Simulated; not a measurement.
A 4-atom cell of ZnSnP2 (P-4m2) from a materials database, relaxed with r2SCAN in a plane-wave code. Space group P-4m2 (No. 115), tetragonal; conventional cell a = 4.005 Å, c = 5.630 Å, 22.58 Å³ an atom. Around Zn lie 4 P at 2.38 Å; around Sn lie 4 P at 2.52 Å; around P lie 2 Zn at 2.38 Å and 2 Sn at 2.52 Å.

The axes x, y and z are those of this cell:
```xyz
4
Lattice="4.0052 0.0000 0.0000 0.0000 4.0052 0.0000 0.0000 0.0000 5.6300" Properties=species:S:1:pos:R:3 pbc="T T T"
Zn    0.0000    0.0000    0.0000
Sn    2.0026    2.0026    2.8150
P     0.0000    2.0026    1.2776
P     2.0026    0.0000    4.3524
```

Unstrained: With PBE the valence top lies at Γ and the conduction bottom at R, 0.562 eV higher; the smallest vertical gap, at Γ, is 0.569 eV. Least and direct gap differ so little that the kind isn't settled. A second conduction valley, at Γ, lies only 7 meV higher, so their order isn't settled. The r2SCAN gap is indirect, 0.859 eV (Γ to R), below the direct gap of 0.926 eV at Γ. HSE06 gives an indirect gap of 1.313 eV, from Γ to R; the least direct gap is 1.372 eV at Γ. Meshes: PBE 6×6×4, r2SCAN 6×6×4, HSE06 4×4×4. Strains are changes of length per length, and xy shears are angles. After each strain the atoms were relaxed again with r2SCAN within the symmetry that the strain leaves, so tilts or polar shifts that break it weren't tested; points keep the names that they have in the unstrained zone. Calculated for a static, non-magnetic cell.

Problem. Apply xy shear, engineering strain (angle) +4.3 %. How far does the gap move, against the unstrained cell?

Solution. PBE: the gap goes from 0.562 to 0.444 eV (-0.118 eV); with r2SCAN the top three valence levels at Γ, grouped 2+1 from the top over 86 meV, become 1+1+1 over 229 meV. r2SCAN: the gap goes from 0.859 to 0.733 eV (-0.126 eV). HSE06: the gap goes from 1.313 to 1.183 eV (-0.130 eV). The r2SCAN energy rises by 3.9 meV an atom.

Problem. Estimate what uniaxial -4.21 % along x, other directions held does to the gap.

Solution. PBE: the gap goes from 0.562 to 0.255 eV (-0.307 eV); with r2SCAN the top three valence levels at Γ, grouped 2+1 from the top over 86 meV, become 1+1+1 over 381 meV. r2SCAN: the gap goes from 0.859 to 0.542 eV (-0.317 eV). HSE06: the gap goes from 1.313 to 1.000 eV (-0.313 eV). The r2SCAN energy rises by 19.1 meV an atom.

No spin-orbit coupling is included; it can move band edges with weight on the heavy atoms by tenths of an eV.

The meshes of the hybrids are coarse, so their gaps aren't converged to the digits shown.

The splittings at Γ are without spin-orbit coupling, which regroups them where it is of like size or larger.

Wall time of the runs with 4 atoms in the input: PBE single point (3 runs), 1.5 to 4.1 s each; r2SCAN single point (3 runs), 3.4 to 8.6 s each; HSE06 single point (3 runs), 35 to 60 s each. They ran on 4 threads of Arm Neoverse V1 or Intel Xeon Platinum 8488C (Sapphire Rapids). Launch command: `dft run input.yaml --threads 4 --pin off --max-ram 5529MiB --backend cpu --events-out ev --progress --plain --runs-dir out`. The times give a sense of scale, and aren't a controlled comparison. The hosts were shared, so the times are rough. The program was a development build.
